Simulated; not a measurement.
# FeO2 under changes of volume

One of the cells (12.715 Å³/atom); the others are scaled copies at fixed shape and fractional positions:

```
Fe O
1.0
     1.49585    0.86363    4.92114
    -1.49585    0.86363    4.92114
     0.00000   -1.72726    4.92114
Fe O
1 2
Direct
  0.50000 0.50000 0.50000
  0.23208 0.23208 0.23208
  0.76792 0.76792 0.76792
```

The cell comes from a database or a generator and needn't be the stable form of this composition.

```yaml
Program: an electronic-structure code
Functional: PBE
Potentials_or_basis: built-in PAW
Cutoff: "420 eV (not typed: the program's choice for these potentials)"
k_mesh: 10 × 10 × 10
Occupations: fermi-dirac, width 0.05 eV
Spin: collinear spin, ferromagnetic start
Starting_moments: "[3.0, 0.0, 0.0] μB"
```

```tsv
volume (Å³/atom)	energy over the lowest point (meV/atom)	pressure (GPa)	largest force (eV/Å)
11.952	0.00	-12.5	0.697
12.206	22.10	-15.1	0.914
12.461	48.01	-17.3	1.111
12.715	77.31	-19.3	1.290
12.969	?	?	?
13.224	144.22	-22.5	1.596
13.478	180.05	-23.2	1.611
```

**Question.** What does the run at 12.969 Å³/atom give?

**Answer.** Energy over the lowest point 109.47 meV/atom; pressure -21.0 GPa; largest force 1.452 eV/Å.

Worked out: A Birch-Murnaghan fit of order 3 (a polynomial in V^(-2/3)) to the other rows has no minimum within the range. It gives 109.59 meV/atom at 12.969 Å³/atom, against the run's 109.47, and -dE/dV = -21.0 GPa, against -21.0.

Energies are extrapolated to zero smearing.

Caveats: a cell with one magnetic atom can't hold antiferromagnetic order, which such compounds often take; forces of over 1 eV/Å show positions far from the minimum, so gaps and moduli don't describe the material at rest (some runs).

Time and hardware: 7 timed runs behind this (PBE single point; inputs of 3 atoms) took 9 to 47 s of wall time each (median 11 s), on one thread of Intel Xeon at 2.3 GHz. Launch command: `dft run input.yaml --threads 1 --pin off --max-ram 3584MiB --backend cpu --events-out ev --progress --plain --runs-dir out`. The hosts were shared, so the times are rough. The program was a development build.
